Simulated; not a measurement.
Polymorphs of CsBi

Computed with DFT PBE, scalar-relativistic, plane waves, PAW. Settings: cutoff 420 eV, Γ-centred meshes spaced at most about 0.3 Å⁻¹, and about 0.25 Å⁻¹ or finer for metals (2π included), Gaussian smearing. No spin polarisation.

Formation energies are uncorrected and refer to the elements' standard structures at the same level.

All energies are static (0 K, no zero-point motion). The comparison covers the computed candidates alone. The k mesh leaves some 4 meV/atom of noise in the energy of each metallic cell. These runs have no spin–orbit coupling, which can matter for Bi. Kohn–Sham gaps at this level usually fall short of measured ones. The missing spin–orbit coupling can work the other way here.

Invented guesses and database cells were relaxed alike, and ends that match in structure were merged. ΔE counts from the first row. Coordination counts all near atoms (those within 1.25 times the shortest distance at each site; a plus sign parts nearer from farther groups; a slash parts the counts of unlike sites). The ends were matched against large subsets of the Crystallography Open Database and the Materials Project, so a missing match doesn't prove that a structure is unreported.

```csv
#,reached from,type and space group,atoms,Å³/atom,coordination,ΔE (meV/atom),gap on mesh (eV),in databases
1,a Materials Project cell,P2_1/c (No. 14),32,53.1,"Cs 9/10/11, Bi 2",0,0.32,Materials Project
2,CrB type (Cmcm),"CrB, Cmcm (No. 63)",4,53.8,"Cs 9+6, Bi 2",8,0.00,no match
3,close-packed layers stacked AB,P-6m2 (No. 187),2,42.5,"Cs 12, Bi 12",333,0.00,no match
4,RbCl type (Pm-3m),"caesium chloride, Pm-3m (No. 221)",2,47.8,"Cs 8+6, Bi 8+6",439,0.00,no match
```

The lowest: Space group P2_1/c (No. 14), monoclinic, a = 15.911 Å, b = 7.829 Å, c = 14.795 Å, β = 112.7°. Around Cs on its first site lie 6 Bi at 3.91–4.19 Å, 2 Cs at 4.34–4.45 Å, 1 Bi at 4.55 Å, 7 Cs at 4.91–5.44 Å and 1 Bi at 5.20 Å; Cs on its second site is surrounded by 5 Bi at 3.93–4.16 Å, 2 Cs at 4.32–4.37 Å, 3 Bi at 4.60–4.77 Å, 1 Cs at 4.64 Å and 5 Cs at 4.94–5.47 Å; around Cs on its third site lie 6 Bi at 3.92–4.25 Å, 2 Cs at 4.32–4.37 Å, 1 Bi at 4.55 Å, 6 Cs at 4.94–5.47 Å and 1 Bi at 5.04 Å; Cs on its fourth site is surrounded by 5 Bi at 3.92–4.14 Å, 3 Cs at 4.34–4.64 Å, 2 Bi at 4.56–4.74 Å, 5 Cs at 4.91–5.37 Å and 1 Bi at 5.02 Å; Bi on its first site has 2 Bi at 3.07–3.08 Å and 6 Cs at 3.92–4.14 Å; 3 more sites not described. Its energy over the elements is −0.402 eV/atom. It lies below the elements, which doesn't yet make it stable against other compounds or structures. Materials Project cells can be hypothetical, and an observed structure of this formula, if there is one, may be missing.

```yaml
crystal:
  lattice:
    - [15.91089, 0.00000, 0.00000]
    - [0.00000, 7.82882, 0.00000]
    - [-5.70899, 0.00000, 13.64878]
  atoms:
    - { symbol: Cs, position: [0.14057, 0.40650, 0.66722] }
    - { symbol: Cs, position: [0.85943, 0.90650, 0.83278] }
    - { symbol: Cs, position: [0.85943, 0.59350, 0.33278] }
    - { symbol: Cs, position: [0.14057, 0.09350, 0.16722] }
    - { symbol: Cs, position: [0.38113, 0.17658, 0.53496] }
    - { symbol: Cs, position: [0.61887, 0.67658, 0.96504] }
    - { symbol: Cs, position: [0.61887, 0.82342, 0.46504] }
    - { symbol: Cs, position: [0.38113, 0.32342, 0.03496] }
    - { symbol: Cs, position: [0.64534, 0.41185, 0.67386] }
    - { symbol: Cs, position: [0.35466, 0.91185, 0.82614] }
    - { symbol: Cs, position: [0.35466, 0.58815, 0.32614] }
    - { symbol: Cs, position: [0.64534, 0.08815, 0.17386] }
    - { symbol: Cs, position: [0.87411, 0.16750, 0.53756] }
    - { symbol: Cs, position: [0.12589, 0.66750, 0.96244] }
    - { symbol: Cs, position: [0.12589, 0.83250, 0.46244] }
    - { symbol: Cs, position: [0.87411, 0.33250, 0.03755] }
    - { symbol: Bi, position: [0.08377, 0.90732, 0.71406] }
    - { symbol: Bi, position: [0.91623, 0.40732, 0.78594] }
    - { symbol: Bi, position: [0.91623, 0.09268, 0.28594] }
    - { symbol: Bi, position: [0.08377, 0.59268, 0.21406] }
    - { symbol: Bi, position: [0.08197, 0.16995, 0.86860] }
    - { symbol: Bi, position: [0.91803, 0.66995, 0.63140] }
    - { symbol: Bi, position: [0.91803, 0.83005, 0.13140] }
    - { symbol: Bi, position: [0.08197, 0.33005, 0.36860] }
    - { symbol: Bi, position: [0.41242, 0.41799, 0.77960] }
    - { symbol: Bi, position: [0.58758, 0.91799, 0.72040] }
    - { symbol: Bi, position: [0.58758, 0.58201, 0.22040] }
    - { symbol: Bi, position: [0.41242, 0.08201, 0.27960] }
    - { symbol: Bi, position: [0.57742, 0.18160, 0.87098] }
    - { symbol: Bi, position: [0.42257, 0.68160, 0.62902] }
    - { symbol: Bi, position: [0.42257, 0.81840, 0.12902] }
    - { symbol: Bi, position: [0.57742, 0.31840, 0.37098] }
```

The second: Space group Cmcm (No. 63), orthorhombic, a = 6.118 Å, b = 13.966 Å, c = 5.036 Å. Cs is surrounded by 7 Bi at 4.09–4.18 Å, 2 Cs at 4.57 Å and 6 Cs at 5.04–5.07 Å; Bi has 2 Bi at 3.08 Å and 7 Cs at 4.09–4.18 Å. Counting all near atoms, the first has Cs 9/10/11, Bi 2 and the second has Cs 9+6, Bi 2. Cells relaxed within their symmetry can be saddle points. Some candidate types were left out of the draw beforehand, so a known form may be missing.
